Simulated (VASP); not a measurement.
Write the native input for VASP 6.6.1 that does the following.

```yaml
Task: density of states
Functional: PBE
Dispersion: D4
Potentials_or_basis: VASP PAW PBE potentials, release 64 (Se, Ge_d)
Cutoff: 520 eV
k_mesh: 8 × 8 × 8
Occupations: gaussian, width 0.05 eV
Spin: collinear spin, typed start
Starting_moments: "[0.5, 0.0] μB"
Dipole_correction: no
k_mesh_for_the_DOS: 12 × 12 × 12
Occupations_for_the_DOS: tetrahedron
Further_INCAR_settings: ALGO = Normal; EDIFF = 1e-06; NBANDS = 21
```

GeSe:

```
CELL_PARAMETERS angstrom
0.00000 3.02531 3.02531
3.02531 0.00000 3.02531
3.02531 3.02531 0.00000
ATOMIC_POSITIONS crystal
Se 0.50000 0.50000 0.50000
Ge 0.00000 0.00000 0.00000
```

Measurements of this composition are mostly on another form, of space group No. 62.

The cell isn't the ideal one: volume scaled by 1.25.

The input as run:

POSCAR

```
GeSe
1.0
    0.0000000000      3.0253149901      3.0253149901
    3.0253149901      0.0000000000      3.0253149901
    3.0253149901      3.0253149901      0.0000000000
Se Ge
1 1
Direct
    0.5000000000      0.5000000000      0.5000000000
    0.0000000000      0.0000000000      0.0000000000
```

INCAR.step1

```
SYSTEM = GeSe
ALGO = Normal
EDIFF = 1E-6
ENCUT = 520
GGA = PE
ISIF = 2
ISMEAR = 0
ISPIN = 2
IVDW = 13
LASPH = .TRUE.
LCHARG = .TRUE.
LREAL = .FALSE.
LWAVE = .FALSE.
MAGMOM = 0.5 0
NBANDS = 21
NELM = 150
PREC = Accurate
SIGMA = 0.05
```

KPOINTS.step1

```
k-points
0
G
  8 8 8
  0 0 0
```

INCAR.step2

```
SYSTEM = GeSe
ALGO = Normal
EDIFF = 1E-6
ENCUT = 520
GGA = PE
ICHARG = 11
ISIF = 2
ISMEAR = -5
ISPIN = 2
IVDW = 13
LASPH = .TRUE.
LCHARG = .FALSE.
LORBIT = 11
LREAL = .FALSE.
LWAVE = .FALSE.
MAGMOM = 0.5 0
NBANDS = 21
NEDOS = 2001
NELM = 150
PREC = Accurate
SIGMA = 0.05
```

KPOINTS.step2

```
k-points
0
G
  12 12 12
  0 0 0
```

Potentials or basis: VASP PAW PBE potentials, release 64 (Se, Ge_d).

The run is started by

```sh
$ cat potpaw_PBE.64/Se/POTCAR potpaw_PBE.64/Ge_d/POTCAR > POTCAR
$ cp INCAR.step1 INCAR
$ cp KPOINTS.step1 KPOINTS
$ mpirun -np 1 vasp_std > vasp.out
$ cp INCAR.step2 INCAR
$ cp KPOINTS.step2 KPOINTS
$ mpirun -np 1 vasp_std > vasp.out
```

Results of the run:

```
Net moment                                            : 0.00 μB per cell
Valence electrons inside the program's atomic spheres : Se 3.73; Ge 11.95
Dispersion energy per atom                            : -0.375 eV
```

It took 49 s on 1 thread of Intel(R) Xeon(R) 6975P-C (Granite Rapids), with other jobs on the host, peak memory 0.28 GiB.
